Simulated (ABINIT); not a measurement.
Te2Pd (Merenskyite) in ABINIT: convergence with boxcutmin

The system is Te2Pd (Merenskyite).

```
CELL_PARAMETERS angstrom
4.03650 0.00000 0.00000
-2.01825 3.49571 0.00000
0.00000 0.00000 5.12620
ATOMIC_POSITIONS crystal
Te 0.67787 0.33450 0.74530
Te 0.33847 0.65517 0.25747
Pd 0.99733 0.99534 0.00902
```

The cell isn't the ideal one: atoms moved at random, drawn with an rms of 0.05 Å.

- Program: ABINIT 10.8.3 (patched build)
- Task: single point
- Functional: PBEsol
- Potentials or basis: JTH PAW PBE v2.0
- Cutoff: 599 eV
- k mesh: 6 × 6 × 4
- Occupations: gaussian, width 0.1 eV
- Spin: no spin polarisation

These are the settings of the first run; the series varies boxcutmin, with any setting tied to it.

Hardware: 1 thread of Arm Neoverse V2 (shared host).

```csv
boxcutmin,"energy less the tightest run, at zero smearing (meV/atom)",largest force (eV/Å),SCF cycles,CPU time (s),peak memory (GiB)
1.3,-0.03,0.780,22,120,0.19
1.5,-0.09,0.783,22,130,0.19
1.7,0.01,0.783,22,150,0.2
1.85,-0.04,0.783,22,160,0.21
2,-0.01,0.783,22,190,0.22
2.3,0.00,0.783,24,240,0.26
2.7,0.00,0.783,24,330,0.31
```

Against the tightest run, the energy stays within 1 meV/atom from 1.3 on; the largest force stays within 0.005 eV/Å from 1.3 on. The tightest run that finished is the yardstick and may itself not be fully converged.

Caveat, for the tightest run too: the PAW data sets were made with another functional, which shifts forces and pressure a little; the cell's inner coordinates are idealised or old, which leaves forces on the atoms. Spin-orbit coupling is left out, which matters for the levels of Te.
